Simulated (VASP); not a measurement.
# TaSe2 (P6_3/mmc) in VASP: optical spectrum with r2SCAN+rVV10

Aim: the optical spectrum of TaSe2 with r2SCAN+rVV10.

Everything below comes from runs of VASP 6.6.1. Logs are shortened: lines on timing, memory, paths and dates and some standing lists are left out, and cuts for length are marked.

## 1. The undisturbed crystal

The structure is hexagonal, space group P6_3/mmc (No. 194). Conventional cell: a = 3.430 Å, b = 3.430 Å, c = 12.710 Å, α = 90.00°, β = 90.00°, γ = 120.00°. Ta (site symmetry -6m2) is surrounded by 6 Se at 2.60 Å. Around Se (site symmetry 3m) lie 3 Ta at 2.60 Å.

## 2. Optical spectrum, r2SCAN+rVV10 (volume scaled by 0.88)

INCAR

```
PREC     = Accurate       # precision mode
ENCUT    = 520            # plane-wave cutoff, eV
EDIFF    = 1E-6           # SCF threshold, eV
ISMEAR   = -1             # smearing method
SIGMA    = 0.02           # smearing width, eV
LREAL    = F              # projectors in reciprocal space
LASPH    = F              # aspherical terms in the spheres
NELM     = 100            # most SCF steps
ALGO     = Fast           # electronic algorithm
ISIF     = 2              # what is computed and relaxed
LWAVE    = F              # write WAVECAR
LCHARG   = F              # write CHGCAR
METAGGA  = R2SCAN         # meta-GGA
LMIXTAU  = T            
LUSE_VDW = T            
IVDW_NL  = 2            
BPARAM   = 11.95        
CPARAM   = 0.0093       
LOPTICS  = T              # frequency-dependent dielectric function
NBANDS   = 71             # bands
NEDOS    = 1000           # points of the DOS
CSHIFT   = 0.05
```

TaSe2.cif

```cif
data_TaSe2
_cell_length_a 3.28691402
_cell_length_b 3.28691402
_cell_length_c 12.17978928
_cell_angle_alpha 90.00000000
_cell_angle_beta 90.00000000
_cell_angle_gamma 120.00000000
_space_group_name_H-M_alt 'P6_3/mmc'
_space_group_name_Hall '-P 6c 2c'
_space_group_IT_number 194
loop_
_space_group_symop_operation_xyz
'x,y,z'
'-x,-y,-z'
'x-y,x,z+1/2'
'-x+y,-x,-z+1/2'
'-y,x-y,z'
'y,-x+y,-z'
'-x,-y,z+1/2'
'x,y,-z+1/2'
'-x+y,-x,z'
'x-y,x,-z'
'y,-x+y,z+1/2'
'-y,x-y,-z+1/2'
'-y,-x,-z+1/2'
'y,x,z+1/2'
'-x,-x+y,-z'
'x,x-y,z'
'-x+y,y,-z+1/2'
'x-y,-y,z+1/2'
'y,x,-z'
'-y,-x,z'
'x,x-y,-z+1/2'
'-x,-x+y,z+1/2'
'x-y,-y,-z'
'-x+y,y,z'
loop_
_atom_site_label
_atom_site_type_symbol
_atom_site_symmetry_multiplicity
_atom_site_Wyckoff_symbol
_atom_site_fract_x
_atom_site_fract_y
_atom_site_fract_z
_atom_site_occupancy
Ta1 Ta 2 b 0.0000000000 0.0000000000 0.7500000000 1
Se1 Se 4 f 0.6666666667 0.3333333333 0.8820000000 1
```

KPOINTS

```
regular mesh
0
Gamma
  9 9 3
```

POSCAR

```
Ta Se
 1.0000000000000000
     3.2869140200000002    0.0000000000000000    0.0000000000000000
    -1.6434570099999994    2.8465510413752328    0.0000000000000000
     0.0000000000000000    0.0000000000000000   12.1797892799999996
 Ta  Se 
   2   4
Cartesian
  0.0000000000000000  0.0000000000000000  9.1348419599999975
  0.0000000000000000  0.0000000000000000  3.0449473200000012
  1.6434570101643464  0.9488503470301926 10.7425741449599990
 -0.0000000001643456  1.8977006943450405  1.4372151350400013
  0.0000000001643464  1.8977006943450405  4.6526795049599983
  1.6434570098356545  0.9488503470301923  7.5271097750400013
```

Potentials or basis: VASP PAW PBE potentials, release 64 (Ta_pv, Se).

Launch:

```console
$ ase convert -i cif -o vasp TaSe2.cif POSCAR
$ cat potpaw_PBE.64/Ta_pv/POTCAR potpaw_PBE.64/Se/POTCAR > POTCAR
$ mpirun -np 1 vasp_std > vasp.out
```

OUTCAR:

```text
PREC = Accurate
   ENCUT = 520
   EDIFF = 1E-6
   ISMEAR = -1
   LREAL = F
   LASPH = F
   NELM = 100
   ISIF = 2
   METAGGA = R2SCAN
   IVDW_NL = 2
   BPARAM = 11.95
     LASPH = .TRUE.)

 ion  position               nearest neighbor table
   1  0.000  0.000  0.750-   3 2.49   6 2.49   6 2.49   3 2.49   3 2.49   6 2.49
   2  0.000  0.000  0.250-   4 2.49   5 2.49   5 2.49   5 2.49   4 2.49   4 2.49
   3  0.667  0.333  0.882-   1 2.49   1 2.49   1 2.49
   4  0.333  0.667  0.118-   2 2.49   2 2.49   2 2.49
   5  0.333  0.667  0.382-   2 2.49   2 2.49   2 2.49
   6  0.667  0.333  0.618-   1 2.49   1 2.49   1 2.49

  LATTYP: Found a hexagonal cell.
 ALAT       =     3.2869140200
 C/A-ratio  =     3.7055393618

  Lattice vectors:

 A1 = (   3.2869140200,   0.0000000000,   0.0000000000)
 A2 = (  -1.6434570100,   2.8465510414,   0.0000000000)
 A3 = (   0.0000000000,   0.0000000000,  12.1797892800)

Analysis of symmetry for initial positions (statically):
=====================================================================
 Subroutine PRICEL returns:
 Original cell was already a primitive cell.

 Routine SETGRP: Setting up the symmetry group for a
 hexagonal supercell.

 Subroutine GETGRP returns: Found 24 space group operations
 (whereof 12 operations were pure point group operations)
 out of a pool of 24 trial point group operations.

The static configuration has the point symmetry D_3d.
 The point group associated with its full space group is D_6h.

Analysis of symmetry for dynamics (positions and initial velocities):
[... 1100 lines left out ...]
 VOLUME and BASIS-vectors are now :
 -----------------------------------------------------------------------------
  energy-cutoff  :      520.00
  volume of cell :      113.96
      direct lattice vectors                 reciprocal lattice vectors
     3.286914020  0.000000000  0.000000000     0.304236738  0.175651163  0.000000000
    -1.643457010  2.846551041  0.000000000     0.000000000  0.351302325  0.000000000
     0.000000000  0.000000000 12.179789280     0.000000000  0.000000000  0.082103227

 POSITION                                       TOTAL-FORCE (eV/Angst)
 -----------------------------------------------------------------------------------
      0.00000      0.00000      9.13484        -0.000000      0.000000      0.000000
      0.00000      0.00000      3.04495         0.000000     -0.000000      0.000000
      1.64346      0.94885     10.74257        -0.000000      0.000000      1.962725
     -0.00000      1.89770      1.43722         0.000000     -0.000000     -1.962725
      0.00000      1.89770      4.65268         0.000000      0.000000      1.962725
      1.64346      0.94885      7.52711        -0.000000      0.000000     -1.962725
 -----------------------------------------------------------------------------------
    total drift:                               -0.000000      0.000000      0.000000

  FREE ENERGIE OF THE ION-ELECTRON SYSTEM (eV)
  ---------------------------------------------------
  free  energy   TOTEN  =      -158.0555263976 eV

  energy  without entropy=     -158.0488830227  energy(sigma->0) =     -158.05220471

 electrical conductivity sigma (Mega S m-1) (frequency dependency in vasprun.xml)
  --------------------------------------------------------------------------------------
         NaN         NaN         NaN
         NaN         NaN         NaN
         NaN         NaN         NaN

  frequency dependent IMAGINARY DIELECTRIC FUNCTION (independent particle, no local field effects) density-density
     E(ev)      X         Y         Z        XY        YZ        ZX
  --------------------------------------------------------------------------------------------------------------
     0.00000     0.00032     0.00032     0.05487     0.00000    -0.00000     0.00000
     0.76151     0.01131     0.01131     0.00072     0.00000     0.00000     0.00000
     1.52302     2.04284     2.04284     0.07556     0.00000    -0.00000     0.00000
     2.28452     3.17575     3.17575     0.37068     0.00000    -0.00000    -0.00000
     3.04603    10.29942    10.29942    10.23183     0.00000    -0.00000     0.00000
     3.80754    11.40866    11.40866     5.99386     0.00000    -0.00000     0.00000
[... 92 lines left out ...]
    74.62778     0.00000     0.00000     0.00000     0.00000    -0.00000     0.00000
    75.38929     0.00000     0.00000     0.00000     0.00000    -0.00000     0.00000

  frequency dependent      REAL DIELECTRIC FUNCTION (independent particle, no local field effects) density-density
     E(ev)        X           Y           Z          XY          YZ          ZX
  --------------------------------------------------------------------------------------------------------------
     0.00000    18.26343    18.26343   688.38043     0.00000     0.00000    -0.00000
     0.76151    10.20216    10.20216   -22.72405     0.00000    -0.00000    -0.00000
     1.52302    10.95747    10.95747     3.52729     0.00000    -0.00000    -0.00000
     2.28452    10.99381    10.99381     5.95756     0.00000    -0.00000     0.00000
     3.04603    10.61228    10.61228     8.59603     0.00000     0.00000    -0.00000
     3.80754    10.96547    10.96547     7.19593     0.00000    -0.00000    -0.00000
[... 92 lines left out ...]
    74.62778     0.87542     0.87542     0.87092    -0.00000     0.00000     0.00000
    75.38929     0.87847     0.87847     0.87404    -0.00000     0.00000     0.00000

  frequency dependent IMAGINARY DIELECTRIC FUNCTION (independent particle, no local field effects) current-current
     E(ev)      X         Y         Z        XY        YZ        ZX
  --------------------------------------------------------------------------------------------------------------
     0.00000     3.40617     3.40617   980.31673     0.00000    -0.00000     0.00000
     0.76151     0.01264     0.01264    -0.00163     0.00000     0.00000     0.00000
     1.52302     2.12573     2.12573     0.07882     0.00000    -0.00000     0.00000
     2.28452     3.20887     3.20887     0.38274     0.00000    -0.00000    -0.00000
     3.04603    10.25926    10.25926    10.20966     0.00000    -0.00000    -0.00000
     3.80754    11.45110    11.45110     5.92602     0.00000    -0.00000     0.00000
[... 92 lines left out ...]
    74.62778    -0.00000    -0.00000    -0.00000    -0.00000    -0.00000     0.00000
    75.38929    -0.00000    -0.00000    -0.00000    -0.00000    -0.00000     0.00000

  frequency dependent      REAL DIELECTRIC FUNCTION (independent particle, no local field effects) current-current
     E(ev)        X           Y           Z          XY          YZ          ZX
  --------------------------------------------------------------------------------------------------------------
     0.00000    15.65095    15.65095    22.23871     0.00000     0.00000     0.00000
     0.76151    10.18796    10.18796   -21.07501     0.00000     0.00000     0.00000
     1.52302    10.83390    10.83390     3.95041     0.00000    -0.00000    -0.00000
     2.28452    10.85231    10.85231     6.12512     0.00000     0.00000     0.00000
     3.04603    10.31584    10.31584     8.35227     0.00000    -0.00000     0.00000
     3.80754    10.67194    10.67194     7.12033     0.00000     0.00000    -0.00000
[... 92 lines left out ...]
    74.62778     0.87543     0.87543     0.87111    -0.00000     0.00000     0.00000
    75.38929     0.87847     0.87847     0.87423    -0.00000     0.00000     0.00000
```

stdout:

```text
POSCAR found type information on POSCAR TaSe
 POSCAR found :  2 types and       6 ions
 scaLAPACK will be used
 -----------------------------------------------------------------------------
|                                                                             |
|                                                                             |
|     You have switched on vdW-DFT.                                           |
[... 39 lines left out ...]
Total rVV10 correction in eV:      0.8001790    54.2545499
WARNING in EDDRMM: call to ZHEGV failed, returncode =   8  4     71
Total rVV10 correction in eV:      0.8002245    54.2545499
Total rVV10 correction in eV:      0.8001770    54.2545499
 optical routines
 imaginary and real dielectric function
 direction            1
 direction            2
 direction            3
```

Run time: 8.1 min. Hardware: 1 thread of Intel Xeon 6975P-C (Granite Rapids), shared host; peak memory 0.52 GiB.

Results:

```yaml
Free_energy: -158.0555 eV
Pressure: 21.3 GPa
Largest_force: 1.963 eV/Å
Band_gap_on_the_k_mesh: none (metal or under the smearing width)
```

Forces in eV/Å, atoms in the order of the input:
```
Ta   0.000  0.000  0.000
Ta   0.000  0.000  0.000
Se   0.000  0.000  1.963
Se   0.000  0.000 -1.963
Se   0.000  0.000  1.963
Se   0.000  0.000 -1.963
```

Levels at points of the mesh, in eV from the Fermi level:
```csv
k point,band 20,band 21,band 22,band 23,band 24,band 25,band 26,band 27
"(0.00, 0.00, 0.00)",-1.00,-1.00,0.00,0.18,1.80,3.65,3.65,3.97
```

Dielectric function (mean over the directions given):
```csv
energy (eV),real part,imaginary part
0.30,-67.01,5.04
1.29,6.80,3.22
2.36,9.37,3.06
3.35,12.93,6.69
4.42,8.67,8.58
5.41,5.87,10.39
6.47,1.88,11.08
7.54,-0.95,9.52
8.53,-1.36,5.64
9.60,-1.29,5.98
10.59,-2.62,3.67
11.65,-1.17,2.48
12.64,-2.03,3.10
13.71,-1.28,2.88
14.77,-2.08,1.46
15.76,-1.47,0.88
16.83,-1.12,0.82
17.82,-0.80,0.92
18.89,-0.71,0.55
19.95,-0.46,0.52
```

Caveat: spectra need much finer meshes, so this one isn't converged; independent-particle spectra lack excitons; the intraband (Drude) part of a metal's response may be missing; the PAW data sets were made with another functional, which shifts forces and pressure a little.
